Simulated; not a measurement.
A plane-wave DFT run (scalar-relativistic PAW potentials unless the input names others): input and command.

```yaml
crystal:
  lattice:
    - [3.8109987816, 0.0, 0.0]
    - [-1.9054993908, 3.3004217586, 0.0]
    - [0.0, 0.0, 6.137]
  atoms:
    - { symbol: Sn, position: [0.0307300761, 0.022495977, 0.0] }
    - { symbol: Se, position: [0.3102364539, 0.6497585774, 0.25] }
    - { symbol: Se, position: [0.6435697872, 0.3164252441, 0.75] }
basis:
  ecutwfc: 420
kpoints:
  mp_grid: { grid: [12, 12, 6], kspacing: 0.3 }
hamiltonian:
  xc: pbe
  dispersion: d3bj
scf:
  occupations: { method: gaussian, width: 0.05 }
  max_iter: 50
output:
  forces: true
  eigenvalues: true
  stress: true
```

```bash
dft run input.yaml --threads 2 --pin off --max-ram 5120MiB --backend cpu --events-out ev --progress --plain --runs-dir out
```

What is wrong with this input?

The program refuses it, because of a mesh typed together with a spacing (kpoints.mp_grid.kspacing: not typed → 0.3). Without that key it is accepted.

Abridged log:
```
Error: invalid value for `kpoints.mp_grid.kspacing`: mutually exclusive with `grid` — set one or the other
```